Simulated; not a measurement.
**Response of YbPb to small distortions**

```yaml
crystal:
  lattice:
    - [3.56486, 0.00000, 0.00000]
    - [0.00000, 3.56486, 0.00000]
    - [0.00000, 0.00000, 4.58198]
  atoms:
    - { symbol: Yb, position: [0.50000, 0.50000, 0.50000] }
    - { symbol: Pb, position: [0.00000, 0.00000, 0.00000] }
```

Atoms are numbered in the order listed.

Structure from Materials Project entry mp-2673 (possibly hypothetical), not relaxed further.

Semilocal functionals without a Hubbard term describe localised f shells poorly; where the shell is localised, the real material differs.

No spin–orbit coupling, which matters for the heavy atoms here.

Computed with DFT, LDA, all-electron LAPW, scalar-relativistic.

Sampling and basis: a Γ-centred 12×12×9 k mesh, Fermi–Dirac smearing of 0.03 eV, basis error target 0.5 meV/atom, no spin polarisation.

The unchanged cell is at -4.35 GPa.

In a metal, stresses and small energies carry noise from the k mesh.

x, y and z are the Cartesian axes of the cell as listed; fractional coordinates follow a strain, and an engineering shear is twice the off-diagonal strain component.

Task: With this change (equal xy, yz and zx engineering shear strains of -3 %), what becomes of the energy and stress?

Result: Energy change +4 meV/atom; stress change (xx, yy, zz, yz, xz, xy) 0.09, 0.09, 0.17, 0.60, 0.60, 0.44 GPa, compression positive.

With z strained by -2 % at fixed volume: energy change -1 meV/atom; stress change (xx, yy, zz, yz, xz, xy) -0.21, -0.21, 0.52, 0.00, 0.00, 0.00 GPa, compression positive.

With atom 2 (Pb) moved by (0.0000, 0.0000, 0.1200) Å: energy change +9 meV/atom; stress change (xx, yy, zz, yz, xz, xy) 0.32, 0.32, -0.05, 0.00, 0.00, 0.00 GPa, compression positive; change of the force on Pb2 (0.000, 0.000, -0.299) eV/Å.

Task: What force constant does this one finite step give for Pb2 along its displacement (all its periodic images move with it)?

Result: k = −ΔF·u/|u|² = 2.50 eV/Å², so the force pulls the atom back.

Time and hardware: 4 timed runs behind this (inputs of 2 atoms) took 63 s to 2.4 min of wall time each, on one thread (processor not recorded). The program was a development build.
